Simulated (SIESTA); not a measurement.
Wanted: an ASE script for a SIESTA 5.4.2 run.

```yaml
Task: electrostatic potential
Functional: LDA
Potentials_or_basis: PseudoDojo 0.4 standard (PBE files, fully relativistic)
Basis: DZP (energy shift 0.01 Ry)
Grid_cutoff: 500 Ry
Energy_shift: 0.01 Ry
k_mesh: 6 × 6 × 6
Occupations: fermi-dirac, width 0.05 eV
Spin: non-collinear spin, ferromagnetic start, spin-orbit coupling
Starting_moments: "[[0.0, 0.0, 0.5], [0.0, 0.0, 0.0]] μB"
```

The structure of InTe lies in POSCAR:

```
InTe
1.0
    0.0000000000      3.0800000000      3.0800000000
    3.0800000000      0.0000000000      3.0800000000
    3.0800000000      3.0800000000      0.0000000000
Te In
1 1
Direct
    0.4994840000      0.5014620000      0.5006790000
   -0.0032270000      0.0118500000     -0.0118520000
```

The cell isn't the ideal one: atoms moved at random, drawn with an rms of 0.05 Å.

One way to write it, as run:

run.py

```python
from ase.io import read
from ase.calculators.siesta import Siesta
from ase.units import Ry, GPa

atoms = read("POSCAR")

fdf = {
    'SCFMustConverge': False,
    'DM.InitSpin': ['  1   0.500     0.00     0.00', '  2   0.000     0.00     0.00'],
    'WriteOrbMom': 'true',
    'OccupationFunction': 'FD',
    'ElectronicTemperature': '0.05 eV',
    'MaxSCFIterations': '200',
    'SCF.Mixer.Method': 'Pulay',
    'SCF.Mixer.Weight': '0.1',
    'SCF.Mixer.History': '10',
    'SCF.DM.Tolerance': '5.0e-05',
    'SCF.H.Tolerance': '1.0e-03 eV',
    'WriteForces': 'true',
    'Charge.Mulliken': 'end',
    'SaveRho': 'true',
    'SaveElectrostaticPotential': 'true',
    'SaveTotalPotential': 'true',
    'SaveDeltaRho': 'true',
}
calc = Siesta(
    label="InTe",
    command="siesta < PREFIX.fdf > PREFIX.out",
    pseudo_path="pseudos",
    pseudo_qualifier="",
    xc=('LDA', 'PW92'),
    basis_set="DZP",
    mesh_cutoff=500 * Ry,
    energy_shift=0.01 * Ry,
    kpts=[6, 6, 6],
    spin="spin-orbit",
    fdf_arguments=fdf,
)
atoms.calc = calc

print(f"energy = {atoms.get_potential_energy():.6f} eV")
free = atoms.get_potential_energy(force_consistent=True)
print(f"free energy = {free:.6f} eV")
print("forces (eV/A):")
print(atoms.get_forces(apply_constraint=False).round(6))
print("stress (GPa, Voigt order, tension positive):", (atoms.get_stress() / GPa).round(4))
```

Potentials or basis: PseudoDojo 0.4 standard (PBE files, fully relativistic), DZP (energy shift 0.01 Ry).

Run with:

```sh
$ python run.py
```

Results of the run:

| Property | Result |
| --- | --- |
| Pressure | -0.8 GPa |
| Largest force | 0.116 eV/Å |
| Band gap on the k mesh | none (metal or under the smearing width) |
| Net moment | 0.00 μB per cell |

Caveat: semicore shells carry a single zeta, which can move pressures by several GPa and volumes by a few percent; the potentials were made for another functional, which shifts forces and pressure; the basis of atomic orbitals isn't converged, which shifts pressures, moduli and gaps.

Wall time 66 s on 1 thread of Arm Neoverse V1 (shared host), peak memory 0.29 GiB.
